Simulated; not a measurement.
Point defect: Cd on a Ga site in GaAs

The calculation used DFT PBEsol, scalar-relativistic, plane waves, PAW. (420 eV cutoff, 3×3×3 k-mesh, Gaussian smearing of 0.02 eV, collinear spin in charge 0 alone)

Host crystal, relaxed:

```xyz
2
Lattice="0.0000 2.8290 2.8290 2.8290 0.0000 2.8290 2.8290 2.8290 0.0000" Properties=species:S:1:pos:R:3 pbc="T T T"
Ga    0.0000    0.0000    0.0000
As    4.2435    4.2435    4.2435
```

Supercell of 32 atoms, rows in host cell vectors: 1 -3 1; 1 1 -3; 1 1 1. Atoms relax at the host's cell from a start displaced at random by 0.06 Å near the defect, so other minima may exist. The cell is small, so energies carry finite-size errors of tenths of an eV. The host's Kohn–Sham gap is 0.43 eV.

Starting moments were lost in some runs.

Defect: Cd on a Ga site, charge -1.

Command:

```bash
dft run input.yaml --threads 4 --pin off --max-ram 8192MiB --backend cpu --events-out ev --progress --plain --runs-dir out
```

The input:

```yaml
crystal:
  lattice:
    - [-5.657952774, 5.657952774, -5.657952774]
    - [-5.657952774, -5.657952774, 5.657952774]
    - [5.657952774, 5.657952774, 5.657952774]
  atoms:
    - { symbol: Cd, position: [0.7445386331, 0.7500433878, 0.4998548357] }
    - { symbol: Ga, position: [0.4963486546, -0.0007198127, 0.4998194309] }
    - { symbol: Ga, position: [0.4960292023, 0.7496215743, 0.7494435726] }
    - { symbol: Ga, position: [0.2489414207, 0.249399457, 0.4994869752] }
    - { symbol: Ga, position: [0.2520473059, 0.002724141, 0.7528569738] }
    - { symbol: Ga, position: [0.2488450188, 0.7493261558, -0.0005279834] }
    - { symbol: Ga, position: [-0.0012159417, 0.4964724819, 0.4997542186] }
    - { symbol: Ga, position: [0.0027859388, 0.2523514527, 0.753092724] }
    - { symbol: Ga, position: [0.0027444834, 0.0026545043, 0.0021790358] }
    - { symbol: Ga, position: [-0.0012310189, 0.749721445, 0.2469269102] }
    - { symbol: Ga, position: [0.7494344719, 0.4961439636, 0.7490452254] }
    - { symbol: Ga, position: [0.7489203843, 0.2495488079, -0.0002990568] }
    - { symbol: Ga, position: [0.7493772961, -0.0010363914, 0.2460241247] }
    - { symbol: Ga, position: [0.5001497413, 0.5001885393, -0.0029967375] }
    - { symbol: Ga, position: [0.5001599672, 0.2470483075, 0.2505484039] }
    - { symbol: Ga, position: [0.2462696127, 0.4993675895, 0.24966288] }
    - { symbol: As, position: [0.0138711589, 0.0103059383, 0.7588359884] }
    - { symbol: As, position: [0.7495126247, 0.247214814, 0.7503284789] }
    - { symbol: As, position: [0.7495235522, 8.34693e-05, -0.0028953484] }
    - { symbol: As, position: [0.4988013918, 0.498915946, 0.7466870527] }
    - { symbol: As, position: [0.5018140203, 0.2517052575, 0.0019344901] }
    - { symbol: As, position: [0.4987616352, -0.0034315375, 0.2489850935] }
    - { symbol: As, position: [0.2469801142, 0.7495241517, 0.7501644871] }
    - { symbol: As, position: [0.2518579127, 0.5023219539, 0.0019364859] }
    - { symbol: As, position: [0.2516243516, 0.2514940782, 0.2523009369] }
    - { symbol: As, position: [0.2472226942, 6.84108e-05, 0.4997739457] }
    - { symbol: As, position: [-0.0003981582, 0.7494296526, -0.0023220225] }
    - { symbol: As, position: [-0.003470056, 0.4989130627, 0.2490853539] }
    - { symbol: As, position: [-0.0004825995, 0.2472356848, 0.4996108405] }
    - { symbol: As, position: [0.747405769, 0.7492607516, 0.2384025902] }
    - { symbol: As, position: [0.7492133003, 0.4878428322, 0.4983190246] }
    - { symbol: As, position: [0.481863662, 0.7453770198, 0.4991891185] }
  host:
    lattice:
      - [0.0, 2.828976387, 2.828976387]
      - [2.828976387, 0.0, 2.828976387]
      - [2.828976387, 2.828976387, 0.0]
    atoms:
      - { symbol: Ga, position: [0.0, 0.0, 0.0] }
      - { symbol: As, position: [0.75, 0.75, 0.75] }
total_charge: -1
basis:
  ecutwfc: 420
  xc_grid: 2
kpoints:
  mp_grid: { grid: [3, 3, 3], shift: [0.0, 0.0, 0.0] }
hamiltonian:
  xc: pbesol
scf:
  occupations: { method: gaussian, width: 0.02 }
output:
  forces: true
  stress: false
  eigenvalues: true
  charged_corrections:
    defect_position: [0.75, 0.75, 0.5]
    epsilon: [[16.1952, 0.0, 0.0], [0.0, 16.1952, 0.0], [0.0, 0.0, 16.1952]]
  write_density: true
  write_potential: true
  elf: true
  volumetric_format: npy
relax:
  adjacent_minimum: "off"
  f_tol: 0.025
  max_steps: 45
```

From the output:

```
Warning: RAYON_NUM_THREADS=4 ignored (pool sized by the plan → 4); use --threads N
Crystal: 32 atoms, lattice volume = 724.499 Å³
Basis set: ecut = 420 eV, 14171 PW (Γ), exchange–correlation on 144×144×144 points (8 copies of the dense FFT grid, shifted against one another)
Bands: 274, of which v1, the nominal top of the filled ones, is band 228 counted from 1 (227 counted from 0)
Symmetry: 1 space group operations
Space group: P1 (ITA 1), of the structure as read, at distance tolerance 9.0e-5 Å
k-points: 14 of 27 (time reversal used)
relax step   1: F+E_penalty+E_count = -141341.30256400 eV  Δ(F+E_penalty+E_count) = +0.000e0 eV  max|allowed force component| = 4.322e-1 eV/Å  Δτ_max = 0.0000 Å
relax step   2: F+E_penalty+E_count = -141341.33047611 eV  Δ(F+E_penalty+E_count) = -2.791e-2 eV  max|allowed force component| = 8.122e-2 eV/Å  Δτ_max = 0.0501 Å
relax step   3: F+E_penalty+E_count = -141341.33269696 eV  Δ(F+E_penalty+E_count) = -2.221e-3 eV  max|allowed force component| = 2.428e-3 eV/Å  Δτ_max = 0.0170 Å
SCF converged after 6 iterations
Free energy (F): -141341.332697 eV
E sigma→0 (E₀):  -141341.332697 eV
Fermi energy:    8.518684 eV
```

The relaxation gained 0.03 eV in 3 steps. It took 8.5 min on 4 threads of Arm Neoverse V1 (shared host), peak memory 4.9 GiB.